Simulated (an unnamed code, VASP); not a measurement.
# GeSe: VASP beside the unnamed code

The input INCAR:

```
PREC     = Accurate       # precision mode
ENCUT    = 520            # plane-wave cutoff, eV
EDIFF    = 1E-7           # SCF threshold, eV
ISMEAR   = 0              # smearing method
SIGMA    = 0.014          # smearing width, eV
LREAL    = F              # projectors in reciprocal space
LASPH    = T              # aspherical terms in the spheres
NELM     = 80             # most SCF steps
ALGO     = Normal         # electronic algorithm
ISIF     = 2              # what is computed and relaxed
LWAVE    = F              # write WAVECAR
LCHARG   = T              # write CHGCAR
GGA      = PE             # functional
LELF     = T              # ELF
LVHAR    = T            
NBANDS   = 50             # bands
```

KPOINTS

```
Automatic mesh
0
Gamma
  3 7 6
```

The input POSCAR:

```
GeSe
1.0
   10.7900000000      0.0000000000      0.0000000000
    0.0000000000      3.8200000000      0.0000000000
    0.0000000000      0.0000000000      4.3800000000
Se Ge
4 4
Direct
    0.1480000000      0.2500000000      0.5030000000
    0.6480000000      0.2500000000      0.9970000000
    0.3520000000      0.7500000000      0.0030000000
    0.8520000000      0.7500000000      0.4970000000
    0.8790000000      0.2500000000      0.1060000000
    0.3790000000      0.2500000000      0.3940000000
    0.6210000000      0.7500000000      0.6060000000
    0.1210000000      0.7500000000      0.8940000000
```

input.yaml

```yaml
crystal:
  lattice:
    - [10.79, 0.0, 0.0]
    - [0.0, 3.82, 0.0]
    - [0.0, 0.0, 4.38]
  atoms:
    - { symbol: Se, position: [0.148, 0.25, 0.503] }
    - { symbol: Se, position: [0.648, 0.25, 0.997] }
    - { symbol: Se, position: [0.352, 0.75, 0.003] }
    - { symbol: Se, position: [0.852, 0.75, 0.497] }
    - { symbol: Ge, position: [0.879, 0.25, 0.106] }
    - { symbol: Ge, position: [0.379, 0.25, 0.394] }
    - { symbol: Ge, position: [0.621, 0.75, 0.606] }
    - { symbol: Ge, position: [0.121, 0.75, 0.894] }
hamiltonian:
  xc: pbe
  pseudopotentials: { kind: paw }
kpoints:
  mp_grid: { grid: [3, 7, 6] }
scf:
  occupations: { method: gaussian, width: 0.014 }
output:
  forces: true
  stress: true
  eigenvalues: true
```

Alike in both runs: task single point; functional PBE; k mesh 3 × 7 × 6; occupations gaussian, width 0.014 eV; no spin polarisation.

|  | VASP | unnamed code |
| --- | --- | --- |
| version | VASP 6.6.1 | unnamed code |
| potentials or method | VASP PAW PBE potentials, release 64 (Se, Ge_d) | unnamed-code PAW |
| plane-wave cutoff (eV) | 520 | 420 |
| valence electrons in the cell | 80 | 120 |

|  | VASP | unnamed code | unnamed code less VASP |
| --- | --- | --- | --- |
| gap on the k mesh at the Fermi level (eV) | 0.63 | 0.64 | +0.008 |
| least direct gap on the mesh (eV) | 0.73 | 0.74 | +0.010 |
| pressure (GPa) | 3.3 | 3.2 | -0.09 |
| largest component of the traceless stress (GPa) | 0.64 | 0.63 | -0.013 |
| rms of the force components (eV/Å) | 0.139 | 0.131 | -0.0083 |

Atom by atom the forces differ by 0.011 eV/Å (rms over components). The two sets of potentials don't hold the same shells in valence.

Caveats: an odd mesh through Γ misses points on the zone boundary, where band edges often lie (VASP); odd divisions of the mesh miss points on the zone boundary, where band edges often lie, so the gap on the mesh can be too wide (unnamed code).

Time and hardware:

|  | VASP | unnamed code |
| --- | --- | --- |
| wall time | not given | 7 s |
| run on | 1 core | 4 threads |
| processor | AMD EPYC 9R45 (Zen 5) | Intel Xeon at 2.7 GHz |
| launch command | `mpirun -np 1 vasp_std > vasp.out` | `dft run input.yaml --threads 4 --pin off --max-ram 11264MiB --backend cpu --events-out ev --progress --plain --runs-dir out` |

Each time is that of a single run on a host shared with other jobs, which can slow it. A run may also have computed things that aren't shown. The unnamed code was a development build.
